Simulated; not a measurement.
PdPt: the effect of functional

Crystal: PdPt.

```
CELL_PARAMETERS angstrom
1.38340 0.79871 4.56037
-1.38340 0.79871 4.56037
0.00000 -1.59741 4.56037
ATOMIC_POSITIONS crystal
Pt 0.50000 0.50000 0.50000
Pd 0.00000 0.00000 0.00000
```

The cell comes from a database or a generator and needn't be the stable form of this composition.

Alike in all runs:

- Program: an electronic-structure code
- Task: band structure
- Potentials or basis: all-electron LAPW, scalar-relativistic
- Cutoff: 272 eV (chosen from the basis error)
- Basis error allowed: 0.001 eV/atom
- k mesh: 11 × 11 × 11
- Occupations: fermi-dirac, width 0.05 eV
- Spin: no spin polarisation

**Question.** One run gave: pressure -5.8 GPa. Which functional did it use?
A. PBE
B. LDA
C. PBEsol

**Answer.** C.

| functional | pressure (GPa) |
| --- | --- |
| PBE | 4.3 |
| LDA | -11.3 |
| PBEsol | -5.8 |

Wall times with 2 atoms in the input: LDA band structure, 1.7 min; PBEsol band structure, 1.7 min; PBE band structure, 1.9 min. They ran on one thread of Intel Xeon at 2.7 GHz. This isn't a like-for-like benchmark. The hosts were shared, and the program was a development build.
